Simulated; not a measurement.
# TlI under strain

The calculation used an electronic-structure code, DFT LDA, scalar-relativistic, plane waves, PAW. Run with 420 eV cutoff, 6×4×6 k-mesh, Gaussian smearing of 0.02 eV, no spin polarisation.

The relaxed crystal:

```
CELL_PARAMETERS angstrom
4.54385 0.00000 0.00000
0.00000 12.43360 0.00000
0.00000 0.00000 4.92086
ATOMIC_POSITIONS crystal
Tl 0.50000 0.89877 0.25000
Tl 0.00000 0.60123 0.75000
Tl 0.00000 0.39877 0.25000
Tl 0.50000 0.10123 0.75000
I 0.50000 0.63893 0.25000
I 0.00000 0.86107 0.75000
I 0.00000 0.13893 0.25000
I 0.50000 0.36107 0.75000
```

Deformation: biaxial strain in the a-b plane, with the length and tilt of c and the atoms relaxed, all within the symmetry that the strain leaves. Energies are extrapolated to zero smearing. Stress is positive in compression, on the Cartesian axes of the cell above. Gaps are Kohn–Sham gaps, read on the k-mesh where the zone wasn't searched.

Spin-orbit coupling is left out, which matters for the bands and energies of heavy elements.

Strains computed: -2.0, -1.0, +1.0, +2.0 %.

(1) At which strain does the energy stand 0.6 meV/atom over the relaxed crystal with σxx = -0.14, σyy = -0.38, σzz = 0.00 GPa?

Answers

(1) +1.0 %. The gap there is 1.70 eV against 1.70 unstrained.

Cost: 9 of the runs behind this (inputs of 8 atoms) needed 41 s to 4.1 min of wall time each (median 3.3 min), on one thread of Arm Neoverse V2. For example: LDA single point, 41 s; LDA cell relaxation (4 runs), 3.3 to 4.1 min each. Each time covers all that its run computed. The hosts were shared, so the times are rough. The program was a development build.
